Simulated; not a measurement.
**Two inputs for Ba4Ta2O9**

Cell: a structure deposited in the COD.

Space group P6_3/m (No. 176); a = 6.1885, c = 16.1277 Å, γ = 120.00°.

```
site  Wyckoff  site symmetry       x       y       z
 Ba1       2a           -6..  0.0000  0.0000  0.2500
 Ba3       4f            3..  0.3333  0.6667  0.1193
 Ba7       2b           -3..  0.0000  0.0000  0.0000
  Ta       4f            3..  0.3333  0.6667  0.8426
 O13       6h            m..  0.5433  0.0459  0.2500
 O19      12i              1  0.7831  0.6389  0.1045
```

One atom of each set is listed.

Reference run. Method: Kohn–Sham DFT, PBE, plane waves and PAW, scalar-relativistic, 420 eV cutoff, Γ-centred 4×4×2 k-points, Fermi–Dirac smearing 0.02 eV.

**Question.** The input is changed as follows: `hamiltonian.pseudopotentials`: {kind: paw} → {kind: paw, source: dft}; `kpoints.mp_grid.grid`: [4, 4, 2] → [6, 6, 3]; `basis.ecutwfc`: not typed → 200 eV. What happens to V_zz (10²¹ V/m²) and η?

**Answer.** 

```
site  V_zz reference  η reference  V_zz changed  η changed
 Ba1            2.93         0.00          4.48       0.00
 Ba3            8.79         0.00          8.15       0.00
 Ba7          -16.89         0.00        -12.74       0.00
  Ta           15.34         0.00          8.80       0.00
 O13           -2.51         0.98          0.96       0.62
 O19           -2.57         0.44         -0.87       0.37
```

The largest change of V_zz along a kept axis is on Ta, from 15.34 to 8.80. In per cent, |V_zz| changes by -25 to +53 on Ba, -43 on Ta, -66 on O (all sites that start above 0.5, bar those whose gradient vanishes or changes sign or whose main axis turns by over 40°). On O13 the largest principal value lies along another axis in the second run, so the two V_zz can't be compared directly. The changed run reads another set of PAW files, with 296 valence electrons a neutral cell instead of 240. At these positions the changed run has forces up to 8.4 eV/Å, so its atoms aren't at their own equilibrium. Its pressure is 23 GPa, against 3 GPa in the reference run. SCF iterations: 8 and 11. New warnings: cutoff below recommended. In the changed run the cutoff of 200 eV lies below the one recommended for these PAW files, so its values aren't converged ones.

On the reference run: The largest force is 1.7 eV/Å, so the atoms aren't at the calculated equilibrium and relaxing them would move these values. Without spin–orbit coupling the gradients at and beside Ta can be off by some per cent, at some sites by more. With these PAW files V_zz is typically within 2 to 3 % of all-electron values, but misses above 10 % occur on Ta.

Run times: of two timed runs behind this (inputs of 30 atoms), the shorter took 57 s of wall time and the longer 60 s, on one thread of Intel Xeon Platinum 8259CL (Skylake/Cascade Lake). Launch command: `dft run input.yaml --threads 1 --pin off --max-ram 3072MiB --backend cpu --events-out ev --progress --plain --runs-dir out`. The hosts were shared, so the times are rough. The program was a development build.
